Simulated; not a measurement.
## SeOF2 — ¹⁷O nuclear quadrupole resonance

Cell: a computed structure from the Materials Project (it need not be an observed phase).

```
CELL_PARAMETERS angstrom
5.50715 0.00000 0.00000
0.00000 7.55281 0.00000
0.00000 0.00000 6.08237
ATOMIC_POSITIONS crystal
Se 0.46091 0.81526 0.75478
Se 0.53909 0.18474 0.25478
Se 0.03909 0.81526 0.25478
Se 0.96091 0.18474 0.75478
O 0.25977 0.90853 0.38862
O 0.24023 0.90853 0.88862
O 0.75977 0.09147 0.38862
O 0.74023 0.09147 0.88862
F 0.12401 0.27482 0.97767
F 0.62401 0.72518 0.97767
F 0.87599 0.72518 0.47767
F 0.37599 0.27482 0.47767
F 0.83607 0.39118 0.69693
F 0.16393 0.60882 0.19693
F 0.66393 0.39118 0.19693
F 0.33607 0.60882 0.69693
```

Atoms are numbered from 1 in the order listed; like atoms form one site, named after its first atom.

Level of theory: DFT, r2SCAN, plane waves and PAW, scalar-relativistic, 500 eV cutoff, Γ-centred 5×3×4 k-points, Fermi–Dirac smearing 0.02 eV.

¹⁷O: I = 5/2, Q = -25.58 mb (year-2017 value). Static lattice, zero field.

Problem. At which frequencies do the ¹⁷O NQR lines lie?

Solution. For I = 5/2 and η = 0 the lines are 3|C_Q|/20 and twice that; η pulls their ratio below 2.

```
site       atoms  V_zz (10²¹ V/m²)  C_Q (MHz)     η  line frequencies (MHz)
   O  5, 6, 7, 8             12.86      -7.95  0.11              1.21, 2.38
```

At O V_zz points along its bond to Se (within 1°).

The largest force is 0.4 eV/Å, so the atoms aren't at the calculated equilibrium and relaxing them would move these values.

The run took 65 s of wall time (65 s of CPU time) and 1.1 GiB at its peak, on 1 thread of Intel Xeon Platinum 8488C (Sapphire Rapids) (x86_64; 2 cores open to the job, memory cap 2.5 GiB, no GPU), a shared host with a load of 0.3 a core.
